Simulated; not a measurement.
# Au (P-1): notebook

The runs below take Au through single point, equation of state, with LDA.

All numbers are computed with an electronic-structure code; they aren't measurements. Logs are shortened: lines on timing, memory, paths and dates and some standing lists are left out, and cuts for length are marked.

## 1. The crystal as given

The typed cell holds 2 atoms: a = 2.815 Å, b = 2.820 Å, c = 5.191 Å, α = 103.14°, β = 102.66°, γ = 90.26°.

This isn't the form of Au at room conditions, which is fcc.

## 2. Single point, LDA, 18.38 Å³/atom (volume scaled by 0.94)

input.yaml reads:

```yaml
crystal:
  lattice:
    - [2.7580139704, 0.0, 0.0]
    - [-0.0126908779, 2.7626087492, 0.0]
    - [-1.1146628489, -1.1612121098, 4.8234957461]
  atoms:
    - { symbol: Au, position: [0.672862, 0.665962, 0.274055] }
    - { symbol: Au, position: [0.327138, 0.334038, 0.725945] }
hamiltonian:
  xc: lda
  pseudopotentials: { kind: paw }
kpoints:
  mp_grid: { grid: [10, 10, 6] }
scf:
  occupations: { method: fermi_dirac, width: 0.05 }
output:
  forces: true
  stress: true
  eigenvalues: true
```

Potentials or basis: built-in PAW.

Run with:

```
$ dft run input.yaml --threads 2 --pin off --max-ram 5632MiB --backend cpu --events-out ev --progress --plain --runs-dir out
```

The log of the run:

```text
Warning: RAYON_NUM_THREADS=2 ignored (pool sized by the plan → 2); use --threads N
Engine: dft, x86_64-unknown-linux-gnu
Pseudopotentials: kind: paw
Pseudopotential: Au, paw, valence charge 19, recommended cutoff 420 eV (normal), Au.paw
Functional definition: SPW92
  exchange = slater_x
  correlation = pw_c
Crystal: 2 atoms, lattice volume = 36.752 Å³
Basis set: ecut = 420 eV, 735 PW (Γ)
Bands: 23, of which v1, the nominal top of the filled ones, is band 19 counted from 1 (18 counted from 0)
Symmetry: 2 space group operations
Space group: P-1 (ITA 2), of the structure as read, at distance tolerance 3.3e-5 Å
k-points: 304 of 600
Non-local potential: Au, projectors of the file, l = 0: 3, l = 1: 2, l = 2: 2, l = 3: 1
PAW form: soft (Blöchl's): semilocal exchange-correlation on the pseudo side does not see the compensation charge
PAW frozen core: Au, regenerated for the run's functional, and the local potential with it (the file was generated under x = pbe(κ = 0.804, μ = 0.2195149727645171), c = pbe(β = 0.06672455060314922))
PAW one-centre angular grid: Au, 590 points (default); XC on 64 Gauss nodes
Initial density: superposition of atomic densities (neutral atoms: chi_scale 0, normalization atom), corrected by the library's trained network
Initial wavefunctions: pseudopotential atomic-orbital guess
Functional: x = slater, c = lda
SCF iter   1: F=—  HF=-25729.612692 eV  |F-HF|=—  |Δ(HF+E_count)|=         —  Δρ=7.94e-3  dr2=1.56e-2  ethr=1.77e-3  ⟨swp⟩=5.3  Hψ=26908  notcnv=0
preconditioner: auto → Kerker (q_TF=auto, 2.744 Å⁻¹)  [metal: Δε(μ)=0.043 eV  Ē_g=10.368 eV  σ=0.050 eV  W_gap=0.21  n_scr=12 (ndim 8)  ℏωp=28.7 eV  f_vac=0.003  D(μ)=0.43/eV (n_scr^D=2)]
SCF iter   2: F=—  HF=-25729.609999 eV  |F-HF|=—  |Δ(HF+E_count)|=   2.69e-3  Δρ=3.80e-3  dr2=2.96e-3  ethr=4.11e-5  ⟨swp⟩=2.2  Hψ=12742  notcnv=0
SCF iter   3: F=—  HF=-25729.609032 eV  |F-HF|=—  |Δ(HF+E_count)|=   9.68e-4  Δρ=6.75e-4  dr2=7.55e-5  ethr=7.78e-6  ⟨swp⟩=2.0  Hψ=9207  notcnv=0
SCF iter   4: F=—  HF=-25729.609029 eV  |F-HF|=—  |Δ(HF+E_count)|=   2.71e-6  Δρ=1.22e-4  dr2=5.05e-6  ethr=1.99e-7  ⟨swp⟩=2.7  Hψ=12156  notcnv=0
SCF iter   5: F=—  HF=-25729.609029 eV  |F-HF|=—  |Δ(HF+E_count)|=   1.69e-7  Δρ=3.29e-5  dr2=7.72e-7  ethr=1.33e-8  ⟨swp⟩=2.1  Hψ=10291  notcnv=0
SCF iter   6: F=-25729.609029 eV  HF=-25729.609029 eV  |F-HF|=1.48e-8  |Δ(HF+E_count)|=   1.24e-7  Δρ=8.49e-6  dr2=3.47e-8  ethr=2.63e-10  ⟨swp⟩=3.2  Hψ=26684  notcnv=0
SCF 1 converged in 6 iterations: F = -25729.609029 eV  dr2 = 3.47e-8
SCF converged after 6 iterations
Free energy (F): -25729.609029 eV
Harris-Foulkes:  -25729.609029 eV  (|F-HF|=1.48e-8)
Internal energy: -25729.605525 eV  (E = F + TS)
E sigma→0 (E₀):  -25729.607277 eV
Entropy (-TS):   -0.003504 eV (-1.752 meV/atom)
Fermi energy:    18.031591 eV
--- Per-component energies (eV) ---
  E_band       = -498.854776
  E_kinetic    = 1209.970349
  E_local      = -3804.598427  (includes V_loc(G=0)·N_el)
  E_nonlocal   = 162.271842
  E_hartree    = 1608.703513
  E_xc         = -453.073643
  E_vxc        = -549.563397  (∫ρ·V_xc dr)
  E_paw        = -18846.823648  (= ΣΔE_a)
  E_vpaw       = -734.342021  (= ΣTr[D̂ρ^β])
  E_aug_tail   = 0.002565  (compensation charges beyond the density's cutoff)
  E_ewald      = -5607.103512
  E_core_change = 1.045435  (= ΣΔE_core)
  E_smearing   = -0.003504  (= −TS)
  E_closure    = -0.000000  (closes the sum)
  Σ components = -25729.609029   (vs F -25729.609029, Δ=0.00e0)
--- Forces (eV/Å), atoms counted from 1 ---
  atom   1  Au     0.03268035     0.03026444     0.07691280
  atom   2  Au    -0.03268035    -0.03026444    -0.07691280
  max |Σ_I F_I| component: 0.00e0 eV/Å
--- Stress (GPa, compression-positive) ---
       -5.217799       0.267750       0.996513
        0.267750      -5.576513       0.769972
        0.996513       0.769972      -2.755385
  P = ⅓ Tr σ = -4.5166 GPa (-45.166 kbar)
--- Band table (eV; the first three rows and the last of 304) ---
  k-point 0: bands = ["-87.2111", "-87.1984", "-38.6601", "-38.4418", "-38.4400", "-38.4236", "-38.4223", "-38.4154", "8.9434", "11.5649", "11.9166", "12.4934", "13.1155", "15.0620", "15.0861", "15.6900", "15.7653", "16.0441", "16.4730", "17.7946", "21.0201", "32.3583", "32.5246"]
  k-point 1: bands = ["-87.2103", "-87.1993", "-38.6444", "-38.4452", "-38.4438", "-38.4350", "-38.4189", "-38.4164", "9.1548", "11.4625", "11.8655", "12.5588", "13.1816", "14.8060", "14.8415", "15.9708", "15.9858", "16.0648", "16.4584", "16.6261", "22.6650", "31.7011", "31.8102"]
  k-point 2: bands = ["-87.2080", "-87.2016", "-38.6016", "-38.4787", "-38.4502", "-38.4480", "-38.4139", "-38.4119", "9.7143", "11.2338", "11.7868", "12.6660", "13.1143", "14.4989", "14.5462", "15.2307", "16.0842", "16.3246", "16.3491", "16.4630", "25.4665", "30.9541", "31.0722"]
  k-point 303: bands = ["-87.1919", "-87.1863", "-38.6382", "-38.6258", "-38.5959", "-38.5910", "-38.5453", "-38.4397", "11.7535", "12.1076", "12.2766", "12.9420", "14.0185", "14.1032", "15.6653", "16.4170", "17.3438", "17.3856", "21.0291", "23.4198", "24.0150", "24.8303", "25.6177"]
```

It took 12 s on 2 threads of AMD EPYC (Zen 3), shared host; peak memory 0.47 GiB.

What came out:

```
Free energy            : -25729.6090 eV
Pressure               : -4.5 GPa
Largest force          : 0.089 eV/Å
Band gap on the k mesh : none (metal or under the smearing width)
```

Caveat: the PAW data sets come from PBE, with cores solved anew for the run's functional, which leaves a small shift of forces and pressure.

## 3. Single point, LDA, 18.77 Å³/atom (volume scaled by 0.96)

input.yaml: that of step 2 with these lines changed.

```diff
@@ -2,5 +2,5 @@
   lattice:
-    - [2.7580139704, 0.0, 0.0]
-    - [-0.0126908779, 2.7626087492, 0.0]
-    - [-1.1146628489, -1.1612121098, 4.8234957461]
+    - [2.7774372439, 0.0, 0.0]
+    - [-0.0127802532, 2.7820643814, 0.0]
+    - [-1.1225128459, -1.1693899293, 4.8574651452]
   atoms:
```

Potentials or basis: built-in PAW.

Run with:

```
$ dft run input.yaml --threads 2 --pin off --max-ram 5632MiB --backend cpu --events-out ev --progress --plain --runs-dir out
```

Wall time 12 s (2 threads of AMD EPYC (Zen 3), shared host); peak memory 0.47 GiB.

It converged, with:

| Item | Value |
| --- | --- |
| Free energy | -25729.5799 eV |
| Pressure | -7.3 GPa |
| Largest force | 0.110 eV/Å |
| Band gap on the k mesh | none (metal or under the smearing width) |

Caveat: the PAW data sets come from PBE, with cores solved anew for the run's functional, which leaves a small shift of forces and pressure.

## 4. Single point, LDA, 19.16 Å³/atom (volume scaled by 0.98)

input.yaml: that of step 3 with these lines changed.

```diff
@@ -2,5 +2,5 @@
   lattice:
-    - [2.7774372439, 0.0, 0.0]
-    - [-0.0127802532, 2.7820643814, 0.0]
-    - [-1.1225128459, -1.1693899293, 4.8574651452]
+    - [2.7965925888, 0.0, 0.0]
+    - [-0.0128683956, 2.8012516386, 0.0]
+    - [-1.1302545584, -1.1774549423, 4.8909659635]
   atoms:
```

Run with:

```
$ dft run input.yaml --threads 2 --pin off --max-ram 5632MiB --backend cpu --events-out ev --progress --plain --runs-dir out
```

It took 12 s on 2 threads of AMD EPYC (Zen 3), shared host; peak memory 0.47 GiB.

Results (log left out):

```
Free energy            : -25729.5380 eV
Pressure               : -9.8 GPa
Largest force          : 0.131 eV/Å
Band gap on the k mesh : none (metal or under the smearing width)
```

Caveat: the PAW data sets come from PBE, with cores solved anew for the run's functional, which leaves a small shift of forces and pressure.

## 5. Single point, LDA, 19.55 Å³/atom

input.yaml: that of step 4 with these lines changed.

```diff
@@ -2,5 +2,5 @@
   lattice:
-    - [2.7965925888, 0.0, 0.0]
-    - [-0.0128683956, 2.8012516386, 0.0]
-    - [-1.1302545584, -1.1774549423, 4.8909659635]
+    - [2.8154890579, 0.0, 0.0]
+    - [-0.0129553469, 2.8201795887, 0.0]
+    - [-1.1378916452, -1.1854109603, 4.9240140333]
   atoms:
```

Run with:

```
$ dft run input.yaml --threads 2 --pin off --max-ram 5632MiB --backend cpu --events-out ev --progress --plain --runs-dir out
```

Run time: 13 s. Hardware: 2 threads of AMD EPYC (Zen 3), shared host; peak memory 0.48 GiB.

It converged, with:

```yaml
Free_energy: -25729.4851 eV
Pressure: -11.8 GPa
Largest_force: 0.152 eV/Å
Band_gap_on_the_k_mesh: none (metal or under the smearing width)
```

Caveat: the PAW data sets come from PBE, with cores solved anew for the run's functional, which leaves a small shift of forces and pressure.

## 6. Single point, LDA, 19.94 Å³/atom (volume scaled by 1.02)

input.yaml: that of step 5 with these lines changed.

```diff
@@ -2,5 +2,5 @@
   lattice:
-    - [2.8154890579, 0.0, 0.0]
-    - [-0.0129553469, 2.8201795887, 0.0]
-    - [-1.1378916452, -1.1854109603, 4.9240140333]
+    - [2.8341352242, 0.0, 0.0]
+    - [-0.0130411464, 2.838856819, 0.0]
+    - [-1.1454275711, -1.1932615928, 4.9566243481]
   atoms:
```

Potentials or basis: built-in PAW.

Run with:

```
$ dft run input.yaml --threads 2 --pin off --max-ram 5632MiB --backend cpu --events-out ev --progress --plain --runs-dir out
```

Wall time 13 s (2 threads of AMD EPYC (Zen 3), shared host); peak memory 0.48 GiB.

Results (log left out):

```yaml
Free_energy: -25729.4229 eV
Pressure: -13.6 GPa
Largest_force: 0.170 eV/Å
Band_gap_on_the_k_mesh: none (metal or under the smearing width)
```

Caveat: the PAW data sets come from PBE, with cores solved anew for the run's functional, which leaves a small shift of forces and pressure.

## 7. Single point, LDA, 20.33 Å³/atom (volume scaled by 1.04)

input.yaml: that of step 6 with these lines changed.

```diff
@@ -2,5 +2,5 @@
   lattice:
-    - [2.8341352242, 0.0, 0.0]
-    - [-0.0130411464, 2.838856819, 0.0]
-    - [-1.1454275711, -1.1932615928, 4.9566243481]
+    - [2.8525392154, 0.0, 0.0]
+    - [-0.0131258315, 2.8572914708, 0.0]
+    - [-1.1528656209, -1.2010102618, 4.9888111224]
   atoms:
```

Run with:

```
$ dft run input.yaml --threads 2 --pin off --max-ram 5632MiB --backend cpu --events-out ev --progress --plain --runs-dir out
```

It took 14 s on 2 threads of AMD EPYC (Zen 3), shared host; peak memory 0.48 GiB.

Results (log left out):

```yaml
Free_energy: -25729.3527 eV
Pressure: -15.1 GPa
Largest_force: 0.187 eV/Å
Band_gap_on_the_k_mesh: none (metal or under the smearing width)
```

Caveat: the PAW data sets come from PBE, with cores solved anew for the run's functional, which leaves a small shift of forces and pressure.

## 8. Single point, LDA, 20.72 Å³/atom (volume scaled by 1.06)

input.yaml: that of step 7 with these lines changed.

```diff
@@ -2,5 +2,5 @@
   lattice:
-    - [2.8525392154, 0.0, 0.0]
-    - [-0.0131258315, 2.8572914708, 0.0]
-    - [-1.1528656209, -1.2010102618, 4.9888111224]
+    - [2.8707087448, 0.0, 0.0]
+    - [-0.0132094378, 2.8754912702, 0.0]
+    - [-1.160208912, -1.208660215, 5.0205878461]
   atoms:
```

Run with:

```
$ dft run input.yaml --threads 2 --pin off --max-ram 5632MiB --backend cpu --events-out ev --progress --plain --runs-dir out
```

Run time: 14 s. Hardware: 2 threads of AMD EPYC (Zen 3), shared host; peak memory 0.49 GiB.

Results (log left out):

```
Free energy            : -25729.2758 eV
Pressure               : -16.4 GPa
Largest force          : 0.200 eV/Å
Band gap on the k mesh : none (metal or under the smearing width)
```

Caveat: the PAW data sets come from PBE, with cores solved anew for the run's functional, which leaves a small shift of forces and pressure.

## 9. Equation of state, LDA

Potentials or basis: built-in PAW.

No new run: the results of the series are fitted here.

What came out:

```
Equilibrium volume                        : 17.85 Å³/atom (rough: see the caveat)
Bulk modulus at fixed shape and positions : 170 GPa (rough)
```

Energy against volume, from the lowest point:
```tsv
volume (Å³/atom)	energy (meV/atom)
18.376	0.00
18.767	14.56
19.158	35.52
19.549	61.97
19.940	93.08
20.331	128.17
20.722	166.64
```

Caveat: the minimum lies near or beyond the end of the volumes run; the cell was scaled at fixed shape and fractional positions, which overstates the stiffness of a crystal with free parameters, most of all of layers and chains.
